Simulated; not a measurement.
# Relaxing CsSnF3

Level of theory: DFT PBEsol, scalar-relativistic, plane waves, PAW. Cutoff 420 eV, Γ-centred k mesh, Gaussian smearing, no spin polarisation in the final step.

A relaxed cell is given with its space group left out.

```xyz
10
Lattice="3.5220 2.0334 5.1874 -3.5220 2.0334 5.1874 0.0000 -4.0669 5.1874" Properties=species:S:1:pos:R:3 pbc="T T T"
Cs    0.0000    0.0000    3.9637
Cs    0.0000    0.0000   11.7448
Sn    0.0000    0.0000    0.0766
Sn    0.0000    0.0000    7.8576
F     2.4402   -0.7814    9.1758
F    -0.5434    2.5039    9.1758
F    -1.8968   -1.7225    9.1758
F     0.5434   -1.5629    6.5821
F    -1.6252    0.3109    6.5821
F     1.0819    1.2520    6.5821
```

The zero of energy is the elements' standard structures at the same level (F₂ as a molecule); no fitted shifts are applied.

(1) What space group does it have?

(2) How far does it lie from the elements in energy?

(3) Is it a metal?

Results:

(1) R3c (No. 161). Conventional cell: a = 7.044 Å, c = 15.562 Å. Cs has 6 F at 3.02–3.10 Å (next F at 3.63 Å); Sn is coordinated by 3 F at 2.09 Å; around F lie 1 Sn at 2.09 Å.

(2) -2.491 eV/atom.

(3) No, the gap on the 6×6×6 mesh is 3.58 eV.

The final run used a 6×6×6 mesh on its 10-atom cell and 0.02 eV smearing.

Cost: 2 runs of about 1.5 core-minutes in all, on AMD EPYC 9R45 (Zen 5) (shared hosts).